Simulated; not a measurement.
HBr

The computed numbers are results of PBE, scalar-relativistic (no spin polarisation) in a plane-wave PAW code at 420 eV, 10×10×10 k-mesh, Gaussian smearing of 0.05 eV; PAW files: the program's generated set soft_2.

```cif
data_structure
_symmetry_space_group_name_H-M 'P 1'
_symmetry_Int_Tables_number 1
_cell_length_a 3.4511
_cell_length_b 3.4511
_cell_length_c 3.4511
_cell_angle_alpha 60.000
_cell_angle_beta 60.000
_cell_angle_gamma 60.000
_cell_volume 29.06
loop_
_atom_site_label
_atom_site_type_symbol
_atom_site_fract_x
_atom_site_fract_y
_atom_site_fract_z
_atom_site_occupancy
H1 H 0.00000 0.00000 0.00000 1
Br1 Br 0.50000 0.50000 0.50000 1
```

The chain of runs began from a cell as deposited in COD, expanded in volume.

The cell above was scaled in volume, its shape and atoms being fixed by the lattice's symmetry. Energies are counted from the cell above.

Cell and atoms are those of this level's equilibrium.

| V (Å³/atom) | ΔE (meV/atom) | P from the stress (GPa) |
| --- | --- | --- |
| 13.951 | 3.46 | 1.99 |
| 14.242 | 0.85 | 0.94 |
| 14.532 | 0.00 | 0.00 |
| 14.823 | 0.76 | -0.84 |
| 15.113 | 2.96 | -1.60 |

**Question.** Do the energies and the pressures agree? Compare −ΔE/ΔV between neighbouring points (1 meV/Å³ = 0.1602 GPa) with the mean of their pressures.

**Answer.** 
| interval (Å³/atom) | −ΔE/ΔV (GPa) | mean P (GPa) |
| --- | --- | --- |
| 13.95 to 14.24 | 1.4 | 1.5 |
| 14.24 to 14.53 | 0.5 | 0.5 |
| 14.53 to 14.82 | -0.4 | -0.4 |
| 14.82 to 15.11 | -1.2 | -1.2 |
They differ by 0.02 GPa at most.

**Question.** What do the two routes give for V0, B0 and B0′?

**Answer.** A third-order Birch–Murnaghan fit of the energies: V0 = 14.53 Å³/atom, B0 = 44 GPa, B0′ = 4.2. A polynomial of P in ln V, with B = −dP/d ln V at P = 0: V0 = 14.53 Å³/atom, B0 = 44 GPa, B0′ = 4.3.

B0·V0 = 44.0 GPa × 14.53 Å³ = 3.99 eV/atom sets the scale: near the minimum ΔE ≈ ½ B0 V0 x², with x = V/V0 − 1, and a pressure of 0.4 GPa squeezes the volume by about 1 %. At the ends of the curve: x = −4.0 % predicts 3.2 meV/atom and the run gives 3.5; x = +4.0 % predicts 3.2 meV/atom and the run gives 3.0. The curve is steeper than the parabola on the compressed side and flatter on the expanded side: the bulk modulus rises with pressure. The run is a metal.

The energies and stresses describe the same smooth minimum, with a bulk modulus of 44 GPa, but it is the minimum of a rock-salt lattice and not of ordinary hydrogen bromide. The real solid consists of HBr molecules with one short covalent bond each, held together by weak intermolecular forces; it is insulating, far softer and much less dense. Here symmetry fixes each hydrogen midway between bromines, so no molecule can form under any change of volume.

The metallic state probably has the same origin: sharing hydrogen among equivalent neighbours removes the large bonding–antibonding splitting of the molecule, and broad H 1s and Br 4p bands can then overlap. The stiffening under compression reflects Pauli repulsion, which rises steeply as the closely packed bromines are pushed together.

The agreement between the two routes supports the numerical consistency of this constrained equation of state, not its relevance to molecular HBr. Stability against off-centre hydrogen displacements, which would restore the short bond, remains untested.

Timing: 5 of the runs behind this (PBE single point; inputs of 2 atoms) took 0.47 to 5.4 s of wall time each (median 0.49 s), on 2 threads of Arm Neoverse V2. Launch command: `dft run input.yaml --threads 2 --pin off --max-ram 2662MiB --backend cpu --events-out ev --progress --plain --runs-dir out`. The hosts were shared with other jobs. The program was a development build.
